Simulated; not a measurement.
**CdIn2Te4: the band gap up the ladder of functionals**

The task here is to estimate one member of a computed series from the others.

Program: an electronic-structure code. PAW datasets, plane waves. The values are computed, spin-unpolarised, and not measurements.

**Starting point**

The cell was relaxed beforehand with r2SCAN.

Space group I-4 (No. 82), tetragonal; conventional cell a = 6.358 Å, c = 12.583 Å, 36.33 Å³ an atom. Near Cd stand 4 Te at 2.85 Å; near In stand 4 Te at 2.82 Å; near Te stand 2 In at 2.82 Å and 1 Cd at 2.85 Å.

Coordinates:

```xyz
7
Lattice="-3.1788 3.1788 6.2916 3.1788 -3.1788 6.2916 3.1788 3.1788 -6.2916" Properties=species:S:1:pos:R:3 pbc="T T T"
Cd    0.0000    0.0000    0.0000
In    0.0000    0.0000    6.2916
In    0.0000    3.1788    3.1458
Te    1.7353    1.4742    1.7136
Te    1.4742    4.6222   -1.7136
Te    1.4435    1.7046    8.0051
Te    1.7046   -1.4435    4.5780
```

Set-up of the first run:

input.yaml

```yaml
crystal:
  lattice:
    - [-3.1787846269, 3.1787846269, 6.2915514816]
    - [3.1787846269, -3.1787846269, 6.2915514816]
    - [3.1787846269, 3.1787846269, -6.2915514816]
  atoms:
    - { symbol: Cd, position: [0.0, 0.0, 0.0] }
    - { symbol: In, position: [0.5, 0.5, 0.0] }
    - { symbol: In, position: [0.75, 0.25, 0.5] }
    - { symbol: Te, position: [0.3680636768, 0.4091349616, 0.5048396779] }
    - { symbol: Te, position: [0.5908650384, 0.0957047163, 0.9589287151] }
    - { symbol: Te, position: [0.9042952837, 0.8632239989, 0.4951603221] }
    - { symbol: Te, position: [0.1367760011, 0.6319363232, 0.0410712849] }
kpoints:
  mp_grid: { grid: [6, 6, 6] }
  band_path:
    path:
      - [[0.0, 0.0, 0.0], [-4.391765740896e-18, 4.391765740896e-18, 0.5], [0.25, 0.25, 0.25], [2.702132486099e-17, 0.5, -2.702132486099e-17], [0.0, 0.0, 0.0], [0.5, 0.5, -0.5], [0.3138185169329, 0.6861814830671, -0.3138185169329]]
      - [[-0.3138185169329, 0.3138185169329, 0.3138185169329], [0.0, 0.0, 0.0]]
      - [[-4.391765740896e-18, 4.391765740896e-18, 0.5], [-0.1276370338658, 0.1276370338658, 0.5]]
      - [[0.5, 0.5, -0.1276370338658], [0.5, 0.5, -0.5]]
    npoints: 10
hamiltonian:
  xc: pbe
scf:
  occupations: { method: fermi_dirac, width: 0.02 }
  n_extra_bands: 5
output:
  forces: true
  stress: true
  eigenvalues: true
```

Launch:

```sh
dft run input.yaml --threads 2 --pin off --max-ram 29491MiB --backend cpu --events-out ev --progress --plain --runs-dir out
```

Among the steps run: PBE bands along the symmetry lines; r2SCAN; Single point with HSE06; PBE+SOC; PBE0 at the same geometry.

One of the session's tables, all rows but one given; the rest of the session is left out.

```
  level  gap (eV)
    PBE      0.93
 r2SCAN      1.35
  HSE06      1.66
PBE+SOC         ?
   PBE0      2.25
```

**Question.** Estimate the row for PBE+SOC.

**Answer.** gap (eV): 0.66. In the column «gap (eV)» it is the lowest.

Meshes: PBE 6×6×6, r2SCAN 6×6×6, HSE06 4×4×4, PBE+SOC 6×6×6, PBE0 4×4×4

In words: The gap runs from 0.66 eV (PBE+SOC) to 2.25 eV (PBE0). Against HSE06, PBE is short by 0.73 eV, at 56 % of it, and r2SCAN 81 %. PBE0 lies 0.59 eV above HSE06, which differs from it by screening the long-range exchange.

Caveats from the session: Warnings in the runs' records: stress scf threshold loose, stress exchange threshold loose.

Timing: 5 timed runs behind this (inputs of 7 atoms) took 32 s to 4.4 min of wall time each (median 67 s), on 2 threads of AMD EPYC 7R13 (Zen 3), plus one NVIDIA H100 GPU for 3 of the runs. For example: PBE band structure, 65 s on 2 threads; r2SCAN single point, 67 s on 2 threads; HSE06 single point, 3.3 min on one NVIDIA H100 GPU, with 2 threads; PBE0 single point, 4.4 min on one NVIDIA H100 GPU, with 2 threads. The times give a sense of scale, and aren't a controlled comparison. The hosts were shared, and the program was a development build.
